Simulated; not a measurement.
# InSb: stress in a strained cell

Aim: deform InSb (equal xy, yz and zx engineering shear strains of -1 %) and compute stress, forces and field gradients with LAPW, PAW and all-electron datasets made for the crystal.

Computed with an electronic-structure code (DFT LDA, scalar-relativistic, unless a step's input says otherwise).

## Step 1: The structure to begin with

The structure is orthorhombic, space group Pmmn (No. 59). Conventional cell: a = 5.357 Å, b = 5.712 Å, c = 3.063 Å, α = 90.00°, β = 90.00°, γ = 90.00°. Around In (site symmetry mm2) lie 4 Sb at 2.73 to 2.90 Å and 2 In at 3.06 Å. Sb (site symmetry mm2) has 4 In at 2.73 to 2.90 Å and 2 Sb at 3.06 Å as nearest neighbours.

Coordinates:

```cif
data_structure
_symmetry_space_group_name_H-M 'P 1'
_symmetry_Int_Tables_number 1
_cell_length_a 5.3570
_cell_length_b 5.7120
_cell_length_c 3.0630
_cell_angle_alpha 90.000
_cell_angle_beta 90.000
_cell_angle_gamma 90.000
_cell_volume 93.73
loop_
_atom_site_label
_atom_site_type_symbol
_atom_site_fract_x
_atom_site_fract_y
_atom_site_fract_z
_atom_site_occupancy
In1 In 0.00000 0.00000 0.00000 1
In2 In 0.50000 0.50000 0.00000 1
Sb1 Sb 0.50000 0.00000 0.83500 1
Sb2 Sb 0.00000 0.50000 0.16500 1
```

Atoms are numbered in the order of the input: In1, In2, Sb3, Sb4.

## Step 2: After the deformation

Space group Pmmn before, P-1 after.

## Step 3: LAPW, all electrons

input.yaml reads:

```yaml
crystal:
  lattice:
    - [5.357, -0.026785, -0.026785]
    - [-0.02856, 5.712, -0.02856]
    - [-0.015315, -0.015315, 3.063]
  atoms:
    - { symbol: In, position: [0.0, 0.0, 0.0] }
    - { symbol: In, position: [0.5, 0.5, 0.0] }
    - { symbol: Sb, position: [0.5, 0.0, 0.835] }
    - { symbol: Sb, position: [0.0, 0.5, 0.165] }
kpoints:
  mp_grid: { grid: [6, 6, 11] }
  band_path:
    path:
      - [0.0, 0.0, 0.0]
      - [0.0, -0.5, 0.0]
      - [-0.5, 0.0, 0.0]
      - [0.0, 0.0, 0.0]
      - [0.0, 0.0, -0.5]
      - [0.5, 0.5, -0.5]
      - [0.0, 0.0, 0.0]
      - [0.5, 0.0, -0.5]
      - [0.0, 0.5, -0.5]
    npoints: 5
scf:
  occupations: { method: fermi_dirac, width: 0.08 }
hamiltonian:
  xc: lda
  pseudopotentials: { kind: all_electron, lapw: { basis_error: 0.001 } }
output:
  forces: true
  stress: true
  eigenvalues: true
```

On the command line:

```sh
> dft run input.yaml --threads 1 --pin off --max-ram 6144MiB --backend cpu --events-out ev --progress --plain --runs-dir out
```

Log (excerpt; [...] marks lines left out):

```text
LAPW: plane waves up to 8.498 Å⁻¹, error target 1.0e-3 eV per atom; small_component_spin mean_spin; In in spheres of 1.364 Å, 21 of its electrons in bands, Dirac shells []; Sb in spheres of 1.357 Å, 23 of its electrons in bands, Dirac shells []
[...]
Pseudopotentials: kind: all_electron
Pseudopotential: In, LAPW, valence charge 21, Koelling and Harmon's equation, gaussian nucleus
Pseudopotential: Sb, LAPW, valence charge 23, Koelling and Harmon's equation, gaussian nucleus
Functional definition: SPW92
[...]
Crystal: 4 atoms, lattice volume = 93.718 Å³
Basis set: ecut = 275.1596555722064 eV, 969 PW (Γ), exchange–correlation at level 2
Bands: 53, of which v1, the nominal top of the filled ones, is band 44 counted from 1 (43 counted from 0)
Symmetry: 2 space group operations
Space group: P-1 (ITA 2), of the structure as read, at distance tolerance 4.5e-5 Å
k-points: 200 of 396
[...]
SCF iter   1: F=—  HF=-672249.876970 eV  |F-HF|=—  |Δ(HF+E_count)|=         —  Δρ=1.49e-2  dr2=2.27e-1  ethr=2.56e-4  ⟨swp⟩=3.0  Hψ=69290  notcnv=0
[...]
SCF iter   9: F=-672249.716863 eV  HF=-672249.716863 eV  |F-HF|=3.31e-8  |Δ(HF+E_count)|=   1.59e-7  Δρ=7.84e-6  dr2=5.38e-8  ethr=3.22e-10  ⟨swp⟩=2.0  Hψ=29713  notcnv=0
[...]
NSCF: frozen V_eff on 41 k-points
SCF converged after 9 iterations
Free energy (F): -672249.716863 eV
[...]
E sigma→0 (E₀):  -672249.701782 eV
Entropy (-TS):   -0.030162 eV (-7.541 meV/atom)
Fermi energy:    16.048377 eV
[...]
--- Forces (eV/Å), atoms counted from 1 ---
  atom   1  In     0.05911697    -0.02585023     0.24830006
  atom   2  In    -0.05911697     0.02585023    -0.24830006
  atom   3  Sb    -0.06509037    -0.02364016    -0.60519607
  atom   4  Sb     0.06509037     0.02364016     0.60519607
[...]
--- Stress (GPa, compression-positive) ---
       22.657497       0.333537       0.207486
        0.333537       8.604584       0.149107
        0.207486       0.149107       3.476847
  P = ⅓ Tr σ = 11.5796 GPa (115.796 kbar)
--- Band table (eV; the first three rows and the last of 200) ---
[...]
```

It took 2.2 min on 1 thread of Intel Xeon 6975P-C (Granite Rapids), shared host; peak memory 1.7 GiB.

Result: pressure 11.58 GPa; no gap; largest force 0.609 eV/Å.

## Step 4: PAW on the default files

input.yaml reads:

```yaml
crystal:
  lattice:
    - [5.357, -0.026785, -0.026785]
    - [-0.02856, 5.712, -0.02856]
    - [-0.015315, -0.015315, 3.063]
  atoms:
    - { symbol: In, position: [0.0, 0.0, 0.0] }
    - { symbol: In, position: [0.5, 0.5, 0.0] }
    - { symbol: Sb, position: [0.5, 0.0, 0.835] }
    - { symbol: Sb, position: [0.0, 0.5, 0.165] }
kpoints:
  mp_grid: { grid: [6, 6, 11] }
scf:
  occupations: { method: fermi_dirac, width: 0.08 }
hamiltonian:
  xc: lda
  pseudopotentials: { kind: paw }
output:
  forces: true
  stress: true
  eigenvalues: true
  efg: { contact_densities: true }
```

On the command line:

```sh
> dft run input.yaml --threads 1 --pin off --max-ram 6144MiB --backend cpu --events-out ev --progress --plain --runs-dir out
```

Log (excerpt; [...] marks lines left out):

```text
In, Sb: output.efg is read without spin–orbit coupling, which moves field gradients at and beside such atoms by some per cent and up to a factor of two; PAW files take it under magnetization.noncollinear and magnetization.spin_orbit
[...]
Pseudopotentials: kind: paw
Pseudopotential: In, paw, valence charge 13, recommended cutoff 420 eV (normal)
Pseudopotential: Sb, paw, valence charge 15, recommended cutoff 420 eV (normal)
[... 1 set-up line as earlier in the session ...]
[...]
Crystal: 4 atoms, lattice volume = 93.718 Å³
Basis set: ecut = 420 eV, 1821 PW (Γ)
Bands: 34, of which v1, the nominal top of the filled ones, is band 28 counted from 1 (27 counted from 0)
[... 2 set-up lines as earlier in the session ...]
k-points: 200 of 396
[...]
--- Stress (GPa, compression-positive) ---
       22.637506       0.333683       0.207521
        0.333683       8.567438       0.149031
        0.207521       0.149031       3.444888
  P = ⅓ Tr σ = 11.5499 GPa (115.499 kbar)
--- PAW observables at the nuclei: V_zz in 10²¹ V/m², potentials from the cell's mean, atoms counted from 1 ---
  atom   1  In V_zz =    -7.505023   η = 0.7746   by run symmetry: allowed
            electrostatic potential = -7942.674096 V   contact ρ = 1128510.968491 e/Å³
  atom   2  In V_zz =    -7.505023   η = 0.7746   by run symmetry: allowed
            electrostatic potential = -7942.674096 V   contact ρ = 1128510.968491 e/Å³
  atom   3  Sb V_zz =   +15.184106   η = 0.0885   by run symmetry: allowed
            electrostatic potential = -8413.463152 V   contact ρ = 1344760.128925 e/Å³
  atom   4  Sb V_zz =   +15.184106   η = 0.0885   by run symmetry: allowed
            electrostatic potential = -8413.463152 V   contact ρ = 1344760.128925 e/Å³
--- Band table (eV; the first three rows and the last of 200) ---
[...]
```

Run time: 18 s. Hardware: 1 thread of Intel Xeon 6975P-C (Granite Rapids), shared host; peak memory 0.76 GiB.

In short: pressure 11.55 GPa; no gap; largest force 0.609 eV/Å; Vzz In1 -7.51 (η = 0.77), Sb3 15.18 (η = 0.09) (10²¹ V/m²).

## Step 5: Datasets made for this crystal

Changes to input.yaml since step 4:

```diff
@@ -16,3 +16,3 @@
   xc: lda
-  pseudopotentials: { kind: paw }
+  pseudopotentials: { kind: all_electron, datasets: crystal }
 output:
```

On the command line:

```sh
> dft run input.yaml --threads 1 --pin off --max-ram 6144MiB --backend cpu --events-out ev --progress --plain --runs-dir out
```

Log (excerpt; [...] marks lines left out):

```text
[...]
band count auto-derived: 24 (N_el = 36.0; filled up to band 18; 22 by the electrons, moments and atoms)
In, Sb: output.efg is read without spin–orbit coupling, which moves field gradients at and beside such atoms by some per cent and up to a factor of two; PAW files take it under magnetization.noncollinear and magnetization.spin_orbit
[...]
[... 1 set-up line as earlier in the session ...]
Pseudopotential: In, paw, valence charge 21, recommended cutoff 240 eV (normal), Koelling and Harmon's equation, gaussian nucleus
Pseudopotential: Sb, paw, valence charge 15, recommended cutoff 240 eV (normal), Koelling and Harmon's equation, gaussian nucleus
[... 1 set-up line as earlier in the session ...]
[...]
Crystal: 4 atoms, lattice volume = 93.718 Å³
Basis set: ecut = 240 eV, 789 PW (Γ)
Bands: 24, of which v1, the nominal top of the filled ones, is band 18 counted from 1 (17 counted from 0)
[...]
        0.333504       8.602768       0.149040
        0.207449       0.149040       3.473901
  P = ⅓ Tr σ = 11.5792 GPa (115.792 kbar)
  It holds what live shells' own plane waves past their cutoff add
--- PAW observables at the nuclei: V_zz in 10²¹ V/m², potentials from the cell's mean, atoms counted from 1 ---
  atom   1  In V_zz =    -7.363222   η = 0.7869   by run symmetry: allowed
            electrostatic potential = -7938.655313 V   contact ρ = 1128425.393117 e/Å³
  atom   2  In V_zz =    -7.363222   η = 0.7869   by run symmetry: allowed
            electrostatic potential = -7938.655313 V   contact ρ = 1128425.393117 e/Å³
  atom   3  Sb V_zz =   +15.287179   η = 0.0858   by run symmetry: allowed
            electrostatic potential = -8409.323641 V   contact ρ = 1344612.354874 e/Å³
  atom   4  Sb V_zz =   +15.287179   η = 0.0858   by run symmetry: allowed
            electrostatic potential = -8409.323641 V   contact ρ = 1344612.354874 e/Å³
--- Band table (eV; the first three rows and the last of 200) ---
[... band rows left out ...]
[...]
```

Run time: 33 s. Hardware: 1 thread of Intel Xeon 6975P-C (Granite Rapids), shared host; peak memory 1.3 GiB.

Read from it: pressure 11.58 GPa; no gap; largest force 0.609 eV/Å; Vzz In1 -7.36 (η = 0.79), Sb3 15.29 (η = 0.09) (10²¹ V/m²).

## Step 6: Side by side

Stress (GPa, compression positive):

```
          method     xx    yy    zz    yz    xz    xy
            LAPW  22.66  8.60  3.48  0.15  0.21  0.33
             PAW  22.64  8.57  3.44  0.15  0.21  0.33
crystal datasets  22.66  8.60  3.47  0.15  0.21  0.33
```

Forces (eV/Å):

```
atom  LAPW x  LAPW y  LAPW z   PAW x   PAW y   PAW z  crystal datasets x  crystal datasets y  crystal datasets z
 In1   0.059  -0.026   0.248   0.059  -0.026   0.249               0.059              -0.026               0.248
 In2  -0.059   0.026  -0.248  -0.059   0.026  -0.249              -0.059               0.026              -0.248
 Sb3  -0.065  -0.024  -0.605  -0.065  -0.024  -0.605              -0.065              -0.024              -0.605
 Sb4   0.065   0.024   0.605   0.065   0.024   0.605               0.065               0.024               0.605
```

| method | pressure (GPa) | largest force (eV/Å) | Vzz In1 (10²¹ V/m²) | Vzz Sb3 (10²¹ V/m²) | SCF cycles, all passes |
| --- | --- | --- | --- | --- | --- |
| LAPW | 11.58 | 0.609 | – | – | 9 |
| PAW | 11.55 | 0.609 | -7.51 | 15.18 | 7 |
| crystal datasets | 11.58 | 0.609 | -7.36 | 15.29 | 8 |

## Step 7: Summary of results

| quantity | value |
| --- | --- |
| pressure | LAPW 11.58, PAW 11.55, crystal datasets 11.58 GPa |
| largest shear or deviatoric stress (LAPW) | 11.08 GPa |

In words: The largest part of the stress beyond the pressure is 11.08 GPa in size, in the xx component; the atoms are carried along and not relaxed. No run of the undeformed cell stands beside it, so the pressure holds what the given cell had before the change. PAW: stress within 0.04 GPa of LAPW, forces within 1 meV/Å. Crystal datasets: stress within 0.01 GPa of LAPW, forces within 1 meV/Å. Spin-orbit coupling is left out, though the cell holds Sb; in elements this heavy it can shift bands and gaps by tenths of an eV.
